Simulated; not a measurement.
## Exchange in Mn3PdN by functional

```
CELL_PARAMETERS angstrom
7.95800 0.00000 0.00000
0.00000 3.97900 0.00000
0.00000 0.00000 3.97900
ATOMIC_POSITIONS crystal
Mn 0.00000 0.50000 0.50000
Mn 0.25000 0.00000 0.50000
Mn 0.25000 0.50000 0.00000
Pd 0.00000 0.00000 0.00000
N 0.25000 0.50000 0.50000
Mn 0.50000 0.50000 0.50000
Mn 0.75000 0.00000 0.50000
Mn 0.75000 0.50000 0.00000
Pd 0.50000 0.00000 0.00000
N 0.75000 0.50000 0.50000
```

The same starts (parallel, antiparallel patterns that fit this cell, and no moments) were run with plane-wave PAW DFT (atoms fixed, collinear spin, no spin-orbit coupling; 4×7×7 Γ-centred mesh, fermi-dirac occupations of width 0.050 eV) at these levels: PBE, 420 eV; r2SCAN, 500 eV.

Task: How do order, exchange and moments depend on the level?

Result: The runs give, at zero smearing:

| level | lowest state | mean moment on Mn (μB) | parallel less best compensated antiparallel (meV per Mn) | gain over no moments (meV per Mn) |
| --- | --- | --- | --- | --- |
| PBE | antiparallel, compensated | 2.84 | +146 | 663 |
| r2SCAN | antiparallel, compensated | 3.26 | +97 | 1662 |

Site moments are taken in small spheres that don't touch (radius about 0.4 of the atom's shortest bond), so those of the magnetic atoms read low. Both levels favour antiparallel moments: the difference runs from +97 to +146 meV per Mn. The moment grows from 2.84 μB under PBE to 3.26 μB under r2SCAN.

The cell is that of a Crystallography Open Database entry, unchanged but doubled along one cell vector so that moments can oppose.

Caveats: only orders that fit this cell were tried, so the true order may need a larger cell or canted moments; atoms and cell are held at the entry's values; differences under about 5 meV per magnetic atom weren't tested against a denser mesh or another U, and are taken as unresolved; r2SCAN overestimates the moments and magnetic energies of itinerant metals; the state without moments isn't the paramagnet, so the last column is no ordering energy, and a U inflates it; the entry's cell stands up to -5 GPa off zero pressure at these levels; the nearest magnetic atoms form triangles, which frustrates antiparallel coupling, so the true order may be non-collinear or need another cell.
